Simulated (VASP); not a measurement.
The system is Te2Pd.

```xyz
3
Lattice="4.0365 0.0000 0.0000 -2.0183 3.4957 0.0000 0.0000 0.0000 5.1262" Properties=species:S:1:pos:R:3 pbc="T T T"
Te    0.0000    2.3305    1.2815
Te    2.0183    1.1652    3.8446
Pd    0.0000    0.0000    0.0000
```

```yaml
Program: VASP 6.6.1
Task: relaxation of cell and atoms
Functional: PBE
Potentials_or_basis: VASP PAW PBE potentials, release 64 (Te, Pd)
Cutoff: 600 eV
k_mesh: 12 × 12 × 7
Occupations: methfessel-paxton, width 0.1 eV
Spin: no spin polarisation
```

At the start: pressure 6.7 GPa; volume 24.11 Å³/atom.

Task: How do energy, volume and symmetry change on relaxing?

Result: Over 11 steps the energy falls by 42.0 meV/atom and the volume is 25.23 Å³/atom (+4.6 %); space group P-3m1 (No. 164, to 0.05 Å).

The path:
| step | energy change (eV) | largest force (eV/Å) | pressure (GPa) | volume (Å³) |
| --- | --- | --- | --- | --- |
| 1 | 0.0000 | 0.9497 | 6.71 | 72.33 |
| 2 | 0.0207 | 0.3984 | -5.77 | 83.43 |
| 3 | -0.1146 | 0.1978 | -0.38 | 77.27 |
| 4 | -0.1146 | 0.2101 | -0.27 | 77.17 |
| 5 | -0.1146 | 0.2224 | -0.16 | 77.07 |
| 6 | -0.1190 | 0.1812 | -0.06 | 76.79 |
| 7 | -0.1248 | 0.0406 | 0.15 | 75.92 |
| 8 | -0.1252 | 0.0226 | -0.34 | 76.21 |
| 9 | -0.1253 | 0.0040 | -0.21 | 76.13 |
| 10 | -0.1258 | 0.0032 | -0.08 | 75.88 |
| 11 | -0.1259 | 0.0030 | 0.02 | 75.68 |

Final structure:
```
Te Pd
1.0
     4.10064    0.00000    0.00000
    -2.05032    3.55125    0.00000
     0.00000    0.00000    5.19704
Te Pd
2 1
Direct
  0.33333 0.66667 0.26299
  0.66667 0.33333 0.73701
  0.00000 0.00000 0.00000
```

Run time: the PBE cell relaxation behind this (3 atoms in its input) took 5.3 min of wall time on one MPI rank of Intel Xeon 6975P-C (Granite Rapids). The command was `mpirun -np 1 vasp_std > vasp.out`. The host was shared with other jobs.
